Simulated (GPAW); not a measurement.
A calculation with GPAW 26.7.0 of InCo3N (cli, structure from a POSCAR):

The input POSCAR:

```
InCo3N
1.0
    3.8271013967      0.0000000000      0.0000000000
    0.0000000000      3.8271013967      0.0000000000
    0.0000000000      0.0000000000      3.8271013967
In Co N
1 3 1
Direct
    0.0000000000      0.0000000000      0.0000000000
    0.0000000000      0.5000000000      0.5000000000
    0.5000000000      0.0000000000      0.5000000000
    0.5000000000      0.5000000000      0.0000000000
    0.5000000000      0.5000000000      0.5000000000
```

Potentials or basis: GPAW PAW data sets (gpaw-data 1.2.1), pw.

The run is started by

```bash
$ OMP_NUM_THREADS=1 gpaw run POSCAR -p 'mode=PW(800),xc=PBE,kpts={size:(7,7,7),gamma:True},occupations={name:fermi-dirac,width:0.05},nbands=42,convergence={density:1e-05,energy:1e-05},maxiter=150,txt=gpaw.txt' --properties efsMm -w gs.gpw --modify 'atoms.set_initial_magnetic_moments([0.0, 2.0, 2.0, 2.0, 0.0])'
```

The cell comes from a database or a generator and needn't be the stable form of this composition.

Write the same calculation in another form: ASE script, structure typed inline.

As run:

run.py

```python
from ase import Atoms
from ase.dft.bandgap import bandgap
from ase.io import write
from ase.units import Bohr, GPa
from gpaw import GPAW, PW
from gpaw.elf import elf_from_dft_calculation

atoms = Atoms(['In', 'Co', 'Co', 'Co', 'N'],
              cell=[[3.8271013967, 0.0, 0.0],
                    [0.0, 3.8271013967, 0.0],
                    [0.0, 0.0, 3.8271013967]],
              scaled_positions=[[0.0, 0.0, 0.0],
                                [0.0, 0.5, 0.5],
                                [0.5, 0.0, 0.5],
                                [0.5, 0.5, 0.0],
                                [0.5, 0.5, 0.5]],
              pbc=True)
atoms.set_initial_magnetic_moments([0.0, 2.0, 2.0, 2.0, 0.0])

calc = GPAW(mode=PW(800),
            xc='PBE',
            kpts={'size': (7, 7, 7), 'gamma': True},
            occupations={'name': 'fermi-dirac', 'width': 0.05},
            nbands=42,
            convergence={'density': 1e-05, 'energy': 1e-05},
            maxiter=150,
            txt='gpaw.txt')
atoms.calc = calc
energy = atoms.get_potential_energy()
forces = atoms.get_forces()
stress = atoms.get_stress()
calc.write('gs.gpw')
write('result.traj', atoms)
print(f'Energy: {energy:.6f} eV')
print('Forces (eV/A):')
print(forces.round(4))
print('Stress (GPa):', (stress / GPa).round(3))
print('Moments:', calc.get_magnetic_moments().round(3))
print('Fermi level:', round(calc.get_fermi_level(), 4), 'eV')
print(f'Gap: {bandgap(calc)[0]:.4f} eV, direct: {bandgap(calc, direct=True)[0]:.4f} eV')

# fields on the real-space grid
write('density.cube', atoms, data=calc.get_pseudo_density() * Bohr**3)
write('potential.cube', atoms, data=calc.get_electrostatic_potential())
write('spin.cube', atoms, data=(calc.get_pseudo_density(spin=0) - calc.get_pseudo_density(spin=1)) * Bohr**3)
write('elf.cube', atoms, data=elf_from_dft_calculation(calc).data)
```

Potentials or basis: GPAW PAW data sets (gpaw-data 1.2.1), pw.

The run is started by

```console
$ OMP_NUM_THREADS=1 python run.py
```

Both were run:

|  | cli, structure from a POSCAR | ASE script, structure typed inline |
| --- | --- | --- |
| Pressure | 4.1 GPa | 4.1 GPa |
| Band gap on the k mesh | none (metal or under the smearing width) | none (metal or under the smearing width) |
| Net moment | 2.80 μB per cell | 2.80 μB per cell |
| Site moments | In -0.03; Co +0.94; N +0.06 μB | In -0.03; Co +0.94; N +0.06 μB |

Keys that steer only the numerical path or the files written may differ.

Cost: of two timed runs behind this (PBE single point; inputs of 5 atoms), the shorter took 55 s of wall time and the longer 99 s, on one thread of AMD EPYC 9R45 (Zen 5) or Arm Neoverse V1. The hosts were shared, so the times are rough.
